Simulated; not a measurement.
Input of a run:

Contents of input.yaml:

```yaml
crystal:
  lattice:
    - [4.268, 0.0, 0.0]
    - [0.0, 4.268, 0.0]
    - [0.0, 0.0, 4.268]
  atoms:
    - { symbol: Ba, position: [0.0, 0.0, 0.0] }
    - { symbol: B, position: [0.5, 0.5, 0.793] }
    - { symbol: B, position: [0.5, 0.5, 0.207] }
    - { symbol: B, position: [0.5, 0.793, 0.5] }
    - { symbol: B, position: [0.793, 0.5, 0.5] }
    - { symbol: B, position: [0.5, 0.207, 0.5] }
    - { symbol: B, position: [0.207, 0.5, 0.5] }
hamiltonian:
  xc: pbesol
  pseudopotentials: { kind: paw }
kpoints:
  mp_grid: { grid: [6, 6, 6] }
  band_path:
    path:
      - [[0.0, 0.0, 0.0], [0.0, 0.5, 0.0], [0.5, 0.5, 0.0], [0.0, 0.0, 0.0], [0.5, 0.5, 0.5], [0.0, 0.5, 0.0]]
      - [[0.5, 0.5, 0.0], [0.5, 0.5, 0.5]]
    npoints: 10
scf:
  occupations: { method: fermi_dirac, width: 0.05 }
  n_extra_bands: 17
output:
  forces: true
  stress: true
  eigenvalues: true
  fatbands: true
  write_density: true
  write_potential: true
  elf: true
  volumetric_format: npy
```

Potentials or basis: built-in PAW.

Run with:

```console
$ dft run input.yaml --threads 4 --pin off --max-ram 11264MiB --backend cpu --events-out ev --progress --plain --runs-dir out
```

(1) Predict the pressure.

(2) Estimate the band gap on the k mesh.

(3) Predict the largest force.

## Answers

(1) -2.2 GPa.

(2) none (metal or under the smearing width).

(3) 0.416 eV/Å.

Caveat: spin-orbit coupling is left out, which moves the levels of the heavy elements; the PAW data sets come from PBE, with cores solved anew for the run's functional, which leaves a small shift of forces and pressure.

Timing: the PBEsol band structure behind this (7 atoms in its input) took 2.3 s on 4 threads of Intel Xeon Platinum 8375C (Ice Lake), with a peak memory of 0.43 GiB. The host was shared, so the time is rough. The program was a development build.
